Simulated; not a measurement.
Crystal: MnBr2.

```
CELL_PARAMETERS angstrom
3.82000 0.00000 0.00000
-1.91000 3.30822 0.00000
0.00000 0.00000 6.19000
ATOMIC_POSITIONS crystal
Br 0.66667 0.33333 0.75000
Br 0.33333 0.66667 0.25000
Mn 0.00000 0.00000 0.00000
```

Program: an electronic-structure code. Alike in all runs: potentials or basis all-electron LAPW, scalar-relativistic; spin collinear, ferromagnetic start; cell as given; cutoff (eV) 216; smearing fermi-dirac 0.05 eV; basis error allowed 0.002 eV/atom.

Question: Order these runs on this cell by their pressure, lowest first.
A. level PBEsol; k mesh 6 × 6 × 4
B. level PBEsol+U; U Mn d U = 4 eV; k mesh 8 × 8 × 5
C. level PBEsol+U; U Mn d U = 8 eV; k mesh 8 × 8 × 5

Answer: A (-1.4 GPa), B (0.4 GPa), C (1.9 GPa).

Caveats: this functional lacks dispersion, which binds the layers, so the pressure and a relaxed spacing across them are unreliable; the magnetic state may not be the lowest (some runs); U is the effective U less J, on atomic orbitals that reach past the spheres (some runs); the density of states is complete only up to the lowest level of the last band computed (some runs).

Cost: 3 timed runs behind this (inputs of 3 atoms) needed 13 to 15 s of wall time each, on 4 threads of Arm Neoverse V1 or Arm Neoverse V2. Among them: PBEsol band structure, 13 s. The hosts were shared, and the program was a development build.
